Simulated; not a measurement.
Density of states of Cs2LiInCl6 (Fm-3m, a = 10.494 Å, b = 10.494 Å, c = 10.494 Å, α = 90.00°, β = 90.00°, γ = 90.00°), in states per eV and primitive cell, averaged over bins of 0.3 eV. Theory: DFT PBE, scalar-relativistic, plane waves, PAW.

Plane waves to 420 eV, a k mesh through Γ of 4×4×4 on the computed 10-atom cell and Gaussian smearing (0.02 eV); no spin polarisation.

The cell is relaxed at this level. The states (both spins) are summed by tetrahedra on a 6×6×6 mesh at the self-consistent density. Energies are bin centres; the table starts no lower than −8 eV and ends at 6 eV, or lower where the solved bands end.

The gap is 2.75 eV at this level, with the zero inside it.

```tsv
E − E_F (eV)	total	Cl 3p	Cs 5p	In 5p	In 5s
-7.00	40.00	1.00	38.62	0.13	0.00
-6.70	0.00	0.00	0.00	0.00	0.00
-6.40	0.00	0.00	0.00	0.00	0.00
-6.10	0.75	0.44	0.00	0.00	0.25
-5.80	5.92	3.43	0.00	0.00	2.05
-5.50	0.00	0.00	0.00	0.00	0.00
-5.20	0.00	0.00	0.00	0.00	0.00
-4.90	0.00	0.00	0.00	0.00	0.00
-4.60	0.00	0.00	0.00	0.00	0.00
-4.30	0.31	0.25	0.00	0.04	0.00
-4.00	6.29	5.13	0.04	0.72	0.01
-3.70	9.92	8.33	0.12	1.20	0.01
-3.40	3.49	2.87	0.04	0.47	0.00
-3.10	0.64	0.58	0.00	0.00	0.00
-2.80	10.13	9.27	0.14	0.02	0.01
-2.50	17.85	16.82	0.41	0.08	0.01
-2.20	22.12	21.43	0.18	0.07	0.01
-1.90	22.94	22.53	0.13	0.04	0.00
-1.60	17.69	17.46	0.09	0.03	0.00
-1.30	1.96	1.95	0.00	0.00	0.00
-1.00	0.00	0.00	0.00	0.00	0.00
-0.70	0.00	0.00	0.00	0.00	0.00
-0.40	0.00	0.00	0.00	0.00	0.00
-0.10	0.00	0.00	0.00	0.00	0.00
0.20	0.00	0.00	0.00	0.00	0.00
0.50	0.00	0.00	0.00	0.00	0.00
0.80	0.00	0.00	0.00	0.00	0.00
1.10	0.00	0.00	0.00	0.00	0.00
1.40	0.05	0.01	0.00	0.00	0.02
1.70	0.57	0.17	0.00	0.00	0.26
2.00	1.50	0.52	0.00	0.00	0.71
2.30	3.40	1.31	0.00	0.00	1.66
2.60	1.15	0.46	0.00	0.00	0.57
2.90	0.00	0.00	0.00	0.00	0.00
3.20	0.00	0.00	0.00	0.00	0.00
3.50	0.00	0.00	0.00	0.00	0.00
3.80	0.00	0.00	0.00	0.00	0.00
4.10	0.00	0.00	0.00	0.00	0.00
4.40	0.00	0.00	0.00	0.00	0.00
4.70	0.14	0.01	0.00	0.07	0.00
5.00	3.16	0.20	0.01	1.39	0.02
5.30	4.27	0.27	0.02	1.51	0.02
5.60	6.04	0.38	0.02	1.77	0.02
```

The columns after the total are the main Löwdin projections on the occupied valence shells of the potentials; 5 others are left out. The rest of the total lies in those, in shells that are empty in the free atom, which aren't projected, and between the atoms.

Spin-orbit coupling is left out, which matters for the bands of heavy elements.

Whether Cs2LiInCl6 exists in this form wasn't checked.

Cost: 1 run of about 2.9 core-minutes, on AMD EPYC (Zen 3) (shared hosts).